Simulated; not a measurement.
Space group R-3:H (No. 148). a = 7.592 Å, b = 7.592 Å, c = 7.698 Å, α = 90.00°, β = 90.00°, γ = 120.00°
```
atom site symmetry x y z
  Cs    3b       -3.  0.0000  0.0000  0.5000
  Br    3a       -3.  0.0000  0.0000  0.0000
   F   18f         1  0.5529  0.8358  0.5241
```

Equation of state of this CsBrF$_{6}$ structure (not necessarily the ground state), with shape and atoms relaxed at each volume where symmetry leaves them free. Theory: DFT LDA, scalar-relativistic, plane waves, PAW.

Cutoff 420 eV; k points 6×6×6 on the computed 8-atom cell (Γ-centred); Gaussian smearing, width 0.02 eV; no spin polarisation.

```tsv
V (Å³/atom)	E − E(largest V) (meV/atom)	P (GPa)	gap on mesh (eV)
15.050	1.08	1.61	4.00
15.530	-2.26	0.67	4.01
16.010	-3.18	-0.02	4.03
16.491	-2.28	-0.56	4.05
16.971	0.00	-0.97	4.06
```

**Question.** Fit a third-order Birch–Murnaghan equation to E(V).

**Answer.** V0 = 15.99 Å³/atom, B0 = 20 GPa, B0' = 8.3.

Spin-orbit coupling is left out, which matters for the bands of heavy elements.

Cost: 5 runs of about 3.4 core-minutes in all, on Oxide Virtual Turin-like Processor (Zen 5) (shared hosts).